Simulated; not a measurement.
# NbRu: a sweep of one setting

```yaml
crystal:
  lattice:
    - [3.00000, 0.00000, 0.00000]
    - [0.00000, 3.00000, 0.00000]
    - [0.00000, 0.00000, 3.38000]
  atoms:
    - { symbol: Nb, position: [0.00000, 0.00000, 0.00000] }
    - { symbol: Ru, position: [0.50000, 0.50000, 0.50000] }
```

Atom numbers follow the list: Nb1, Ru2.

The cell comes from COD entry 1538200, which wasn't checked; take it as a given geometry.

Spin polarisation is left out, and whether a magnetic state lies lower isn't shown here.

All numbers below come from DFT, PBE, all-electron LAPW, scalar-relativistic.

Sampling and basis: a Γ-centred 11×11×10 k mesh, Fermi–Dirac smearing of 0.05 eV, basis error target 0.5 meV/atom, no spin polarisation. One setting is then changed at a time.

```
basis error target (meV/atom)  free energy less the base's (meV/atom)  P (GPa)  cutoff chosen (eV)
                   0.5 (base)                                     0.0    12.93                 275
                            3                                       ?    12.93                 227
                           10                                       ?    12.94                 197
                           30                                     5.3    12.96                 171
                          0.1                                    -0.1    12.93                 321
```

**Question.** What belongs in the row "3", column "free energy less the base's (meV/atom)"?

**Answer.** 0.4.

**Question.** What belongs in the row "10", column "free energy less the base's (meV/atom)"?

**Answer.** 1.7.

Run times: 5 timed runs behind this (inputs of 2 atoms) took 15 to 60 s of wall time each (median 30 s), on one thread of Arm Neoverse V2 (where recorded). Launch command: `dft run input.yaml --threads 1 --pin off --max-ram 2048MiB --backend cpu --events-out ev --progress --plain --runs-dir out`. Some hosts were shared with other jobs. The program was a development build.
